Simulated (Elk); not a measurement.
Files that Elk wrote for Na, in atomic units. The calculation used DFT, PBE, all-electron APW+lo, Dirac cores, scalar-relativistic bands in Elk 11.2.3 with local patches.

```xyz
2
Lattice="3.6888 0.0000 0.0000 -1.8444 3.1946 0.0000 0.0000 0.0000 6.2692" Properties=species:S:1:pos:R:3 pbc="T T T"
Na    0.0000    2.1297    1.5673
Na    1.8444    1.0649    4.7019
```

The cell is the one relaxed in the Materials Project (mp-10172), not relaxed further here; entries there can be hypothetical.

Sampling and basis: a Γ-centred 10×10×6 k mesh, Fermi–Dirac smearing of 0.0816 eV, R·Kmax = 8 on the mean sphere radius, lmax = 10, no spin polarisation; Elk's stock basis has no local orbital for empty d or f shells, so empty levels can lie too high; no run of a second program bears this one out, and levels, gaps and moments can depend on Elk's basis and start.

EFG.OUT

```
(electric field gradient tensor is in Cartesian coordinates)
Species :    1 (Na), atom :    1
 EFG tensor :
 -0.1604608259E-02 -0.5655105629E-13  0.6621935777E-17
 -0.5655105629E-13 -0.1604608259E-02 -0.1174219102E-16
  0.6621935777E-17 -0.1174219102E-16  0.3209216518E-02
 trace :  -0.3469446952E-17
 eigenvalues :
 -0.1604608259E-02 -0.1604608259E-02  0.3209216518E-02
Species :    1 (Na), atom :    2
 EFG tensor :
 -0.1604608259E-02 -0.5483832140E-13  0.5012008495E-17
 -0.5483832140E-13 -0.1604608259E-02 -0.2772579218E-16
  0.5012008495E-17 -0.2772579218E-16  0.3209216518E-02
 trace :  -0.9107298249E-17
 eigenvalues :
 -0.1604608259E-02 -0.1604608259E-02  0.3209216518E-02
```

EVALCORE.OUT

```
Species :    1 (Na), atom :    1
 n =  1, l =  0, k =  1 :   -37.83266480    
Species :    1 (Na), atom :    2
 n =  1, l =  0, k =  1 :   -37.83266480
```

LINENGY.OUT

```
Species : 1 (Na), atom : 1
 APW functions :
  l = 0, energy derivative = 0 :   0.1500000000    
  l = 1, energy derivative = 0 :   0.1500000000    
  l = 2, energy derivative = 0 :   0.1500000000    
  l = 3, energy derivative = 0 :   0.1500000000    
  l = 4, energy derivative = 0 :   0.1500000000    
  l = 5, energy derivative = 0 :   0.1500000000    
  l = 6, energy derivative = 0 :   0.1500000000    
  l = 7, energy derivative = 0 :   0.1500000000    
  l = 8, energy derivative = 0 :   0.1500000000    
  l = 9, energy derivative = 0 :   0.1500000000    
  l = 10, energy derivative = 0 :   0.1500000000    
 local-orbital functions :
  l.o. = 1, l = 0, energy derivative = 0 :   0.1500000000    
  l.o. = 1, l = 0, energy derivative = 1 :   0.1500000000    
  l.o. = 2, l = 1, energy derivative = 0 :   0.1500000000    
  l.o. = 2, l = 1, energy derivative = 1 :   0.1500000000    
  l.o. = 3, l = 0, energy derivative = 0 :   0.1500000000    
  l.o. = 3, l = 0, energy derivative = 0 :   -1.932699674    
  l.o. = 4, l = 1, energy derivative = 0 :   0.1500000000    
  l.o. = 4, l = 1, energy derivative = 0 :  -0.8984275411    
  l.o. = 5, l = 1, energy derivative = 0 :   0.1500000000    
  l.o. = 5, l = 1, energy derivative = 1 :   0.1500000000    
  l.o. = 5, l = 1, energy derivative = 2 :   0.1500000000    
Species : 1 (Na), atom : 2
 APW functions :
  l = 0, energy derivative = 0 :   0.1500000000    
  l = 1, energy derivative = 0 :   0.1500000000    
  l = 2, energy derivative = 0 :   0.1500000000    
  l = 3, energy derivative = 0 :   0.1500000000    
  l = 4, energy derivative = 0 :   0.1500000000    
  l = 5, energy derivative = 0 :   0.1500000000    
  l = 6, energy derivative = 0 :   0.1500000000    
  l = 7, energy derivative = 0 :   0.1500000000    
  l = 8, energy derivative = 0 :   0.1500000000    
  l = 9, energy derivative = 0 :   0.1500000000    
  l = 10, energy derivative = 0 :   0.1500000000    
 local-orbital functions :
  l.o. = 1, l = 0, energy derivative = 0 :   0.1500000000    
  l.o. = 1, l = 0, energy derivative = 1 :   0.1500000000    
  l.o. = 2, l = 1, energy derivative = 0 :   0.1500000000    
  l.o. = 2, l = 1, energy derivative = 1 :   0.1500000000    
  l.o. = 3, l = 0, energy derivative = 0 :   0.1500000000    
  l.o. = 3, l = 0, energy derivative = 0 :   -1.932699674    
  l.o. = 4, l = 1, energy derivative = 0 :   0.1500000000    
  l.o. = 4, l = 1, energy derivative = 0 :  -0.8984275411    
  l.o. = 5, l = 1, energy derivative = 0 :   0.1500000000    
  l.o. = 5, l = 1, energy derivative = 1 :   0.1500000000    
  l.o. = 5, l = 1, energy derivative = 2 :   0.1500000000
```

Question: Convert the first atom's largest eigenvalue in EFG.OUT to Vzz in SI units.

Answer: Elk prints second derivatives of an electron's potential energy, so Vzz = −(0.0032) × 9.7174×10²¹ V/m² = -0.03×10²¹ V/m².

Question: The reference level, the Fermi level, lies at 0.01335 Ha. How far below it, in eV, is the 1s level of the first atom?

Answer: 1029.8 eV.

Timing: the Elk run behind this (2 atoms in its input) took 52 s (wall time) on one thread (processor not recorded).
